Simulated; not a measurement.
Crystal: LuSi2Rh2.

```
CELL_PARAMETERS angstrom
-2.00250 2.00250 4.91500
2.00250 -2.00250 4.91500
2.00250 2.00250 -4.91500
ATOMIC_POSITIONS crystal
Lu 0.00000 0.00000 0.00000
Rh 0.25000 0.75000 0.50000
Rh 0.75000 0.25000 0.50000
Si 0.63800 0.63800 0.00000
Si 0.36200 0.36200 0.00000
```

Program: an electronic-structure code. Alike in all runs: task band structure; potentials or basis built-in PAW; cell as given; cutoff (eV) 420; smearing fermi-dirac 0.05 eV.

Task: Order these runs on this cell by their pressure, lowest first.
A. level RPBE; spin off; k mesh 9 × 9 × 9
B. level LDA; spin SOC, no magnetisation; k mesh 7 × 7 × 7
C. level PBEsol; spin SOC, no magnetisation; k mesh 7 × 7 × 7

Result: B (1.9 GPa), C (6.1 GPa), A (15.2 GPa).

Caveats: the PAW data sets come from PBE, with cores solved anew for the run's functional, which leaves a small shift of forces and pressure; so large a pressure means that the cell lies far from this level's equilibrium, or that cutoff or potentials fall short (some runs).

Runs at the PBE level aren't shown here.

Wall time of the runs with 5 atoms in the input: RPBE band structure, 5 s; PBEsol band structure with spin-orbit coupling, 63 s; LDA band structure with spin-orbit coupling, 73 s. They ran on 2 threads of AMD EPYC 9R45 (Zen 5). Each time covers all that its run computed. The hosts were shared with other jobs. The program was a development build.
